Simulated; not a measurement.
**CuBiP₂Se₆ — 65Cu NMR of the central transition**

Cell: a refined structure from the COD, its atoms then relaxed with PBE in this cell.

```cif
data_CuBiP2Se6
_symmetry_space_group_name_H-M 'P-31c'
_symmetry_Int_Tables_number 163
_cell_length_a 6.5410
_cell_length_b 6.5410
_cell_length_c 13.2630
_cell_angle_alpha 90.000
_cell_angle_beta 90.000
_cell_angle_gamma 120.000
loop_
_atom_site_label
_atom_site_type_symbol
_atom_site_symmetry_multiplicity
_atom_site_Wyckoff_symbol
_atom_site_fract_x
_atom_site_fract_y
_atom_site_fract_z
Cu Cu 2 a 0.0000 0.0000 0.7500
Bi Bi 2 d 0.3333 0.6667 0.7500
P P 4 f 0.6667 0.3333 0.6640
Se Se 12 i 0.3227 0.2940 0.6188
```

One atom of each set is listed.

Level of theory: DFT, PBE, plane waves and PAW, scalar-relativistic, 420 eV cutoff, Γ-centred 5×5×2 k-points, Fermi–Dirac smearing 0.02 eV.

65Cu has I = 3/2 and Q = -204.0 mb (Pyykkö 2018); at 7.05 T its Larmor frequency is ν₀ = 85.3 MHz. Only the quadrupole interaction is simulated: positions count from each site's isotropic chemical shift, and J coupling is left out, as are shift anisotropy and dipolar coupling, which fast spinning averages.

**Question.** Simulate the second-order pattern (fast magic-angle spinning, Gaussian broadening 0.4 kHz) of site Cu (6 Se at 2.67 Å).

**Answer.** The calculation gives C_Q = 3.23 MHz and η = 0.00, so ν_Q = 1.61 MHz and the centre of gravity lies at -35.8 ppm (-3.05 kHz).

| offset (kHz) | height |
| --- | --- |
| -7.892 | 0 |
| -7.581 | 4 |
| -7.270 | 6 |
| -6.958 | 6 |
| -6.647 | 6 |
| -6.335 | 7 |
| -6.024 | 7 |
| -5.713 | 7 |
| -5.401 | 8 |
| -5.090 | 17 |
| -4.778 | 70 |
| -4.467 | 76 |
| -4.156 | 55 |
| -3.844 | 48 |
| -3.533 | 45 |
| -3.221 | 44 |
| -2.910 | 44 |
| -2.598 | 45 |
| -2.287 | 49 |
| -1.976 | 54 |
| -1.664 | 67 |
| -1.353 | 100 |
| -1.041 | 77 |
| -0.730 | 8 |

An axis of threefold or higher order runs through Cu, so V_zz lies along it and η is zero.

With a gap of 0.6 eV on this mesh, small gradients can still move by 0.1 × 10²¹ V/m² or more as the k-mesh gets denser.

The run behind this (20 atoms in its input) took 1.7 min of wall time on one thread of Intel Xeon 6975P-C (Granite Rapids), with a peak memory of 1.3 GiB. The command was `dft run input.yaml --threads 1 --pin off --max-ram 3072MiB --backend cpu --events-out ev --progress --plain --runs-dir out`. The host was shared with other jobs. The program was a development build.
